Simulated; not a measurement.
Simulated. Plane-wave DFT: natural occupations of the f shells on orthogonalised atomic orbitals at the end of the run, rising, by spin; atoms or cell relaxed as the task says.

```
cell
1.0
     0.0000    0.0000   -7.0132
     8.3896    0.0000    0.0000
    -4.1948   -7.2656    0.0000
Eu Al Si
4 8 8
Direct
  0.0000 0.5000 0.0000
  0.0000 0.0000 0.0000
  0.0000 0.5000 0.5000
  0.0000 0.0000 0.5000
  0.3662 0.8333 0.1667
  0.3662 0.3333 0.1667
  0.3662 0.8333 0.6667
  0.3662 0.3333 0.6667
  0.6338 0.1667 0.3333
  0.6338 0.6667 0.3333
  0.6338 0.1667 0.8333
  0.6338 0.6667 0.8333
  0.7349 0.8333 0.1667
  0.7349 0.3333 0.1667
  0.7349 0.8333 0.6667
  0.7349 0.3333 0.6667
  0.2651 0.1667 0.3333
  0.2651 0.6667 0.3333
  0.2651 0.1667 0.8333
  0.2651 0.6667 0.8333
```

Starting moments (μB): Eu number 1 7.34, Eu number 2 7.34, Eu number 3 7.34, Eu number 4 7.34; others 0.

cell charge: 0 e
spin: collinear
scf start: atoms
lower state search: off
functional: PBE
wave cutoff: 420 eV
k mesh: 3, 3, 3
k shift: 0, 0, 0 mesh steps
gaussian smearing: 0.05 eV
task: single point

**Question.** How are the f shells occupied at the end?

**Answer.** 

```csv
shell atom,shell element,shell spin,shell occupation 1 (e),shell occupation 2 (e),shell occupation 3 (e),shell occupation 4 (e),shell occupation 5 (e),shell occupation 6 (e),shell occupation 7 (e)
1,Eu,up,0.93,0.93,0.96,0.97,0.98,0.98,0.98
1,Eu,down,0,0,0,0,0.01,0.01,0.01
2,Eu,up,0.93,0.93,0.96,0.97,0.98,0.98,0.98
2,Eu,down,0,0,0,0,0.01,0.01,0.01
3,Eu,up,0.93,0.93,0.96,0.97,0.98,0.98,0.98
3,Eu,down,0,0,0,0,0.01,0.01,0.01
4,Eu,up,0.93,0.93,0.96,0.97,0.98,0.98,0.98
4,Eu,down,0,0,0,0,0.01,0.01,0.01
```

Caveats: 4f shell without a U, which puts 4f levels too near the Fermi level; occupations loosely converged; open f or d shells may hold a state above the lowest.

Wall-clock times: PBE cell relaxation (5 atoms), 14 s; PBE single point (20 atoms), 15 s. They ran on 8 threads of Arm Neoverse V2. Launch command: `dft run input.yaml --threads 8 --pin off --max-ram 14336MiB --backend cpu --events-out ev --progress --plain --runs-dir out`. The times give a sense of scale, and aren't a controlled comparison. The hosts were shared, and the program was a development build.
